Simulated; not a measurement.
## EuZn2As2 with scf.occupations.method, scf.occupations.width changed

Computed with a plane-wave PAW code (scalar-relativistic, PAW set soft_2): PBE, collinear spin, 420 eV cutoff, k-mesh 3×3×3. These are the settings of the reference run.

Cell:

```
cell
1.0
     0.0000    0.0000   -7.0466
    -8.5001    0.0000    0.0000
     4.2501    7.3613    0.0000
As Eu Zn
8 4 8
Direct
  0.2638 0.3333 0.1667
  0.2638 0.8333 0.1667
  0.2638 0.3333 0.6667
  0.2638 0.8333 0.6667
  0.7362 0.6667 0.3333
  0.7362 0.1667 0.3333
  0.7362 0.6667 0.8333
  0.7362 0.1667 0.8333
  0.0000 0.5000 0.0000
  0.0000 0.0000 0.0000
  0.0000 0.5000 0.5000
  0.0000 0.0000 0.5000
  0.6347 0.3333 0.1667
  0.6347 0.8333 0.1667
  0.6347 0.3333 0.6667
  0.6347 0.8333 0.6667
  0.3653 0.6667 0.3333
  0.3653 0.1667 0.3333
  0.3653 0.6667 0.8333
  0.3653 0.1667 0.8333
```

The reference run of this cell is solved again as a single point with these keys changed:

| key | reference run | changed run |
| --- | --- | --- |
| scf.occupations.method | gaussian | cold |
| scf.occupations.width | 0.05 | 0.3 |

**Question.** How does the changed run end?

**Answer.** 

```
                                    quantity  reference run  changed run
energy, changed less reference (meV an atom)              0         16.7
                              pressure (GPa)            0.1          0.0
                        largest force (eV/Å)           0.00         0.00
                        gap on the mesh (eV)           0.00         0.00
                     moment of the cell (μB)          27.78        27.72
```

The energy moves by 17 meV an atom (0.33 eV for the cell). It took 27 iterations.

Caveats: the reference run: 4f shell without a U, which puts 4f levels too near the Fermi level; the reference run: open f or d shells may hold a state above the lowest; a single point, atoms not relaxed again.

Cost: 3 timed runs behind this (inputs of 5 to 20 atoms) took 39 to 51 s of wall time each, on 8 threads of AMD EPYC 7R43 (Zen 3). For example: PBE single point (20 atoms), 39 s; PBE cell relaxation (5 atoms), 51 s. Launch command: `dft run input.yaml --threads 8 --pin off --max-ram 14336MiB --backend cpu --events-out ev --progress --plain --runs-dir out`. Each time covers all that its run computed. The hosts were shared, so the times are rough. The program was a development build.
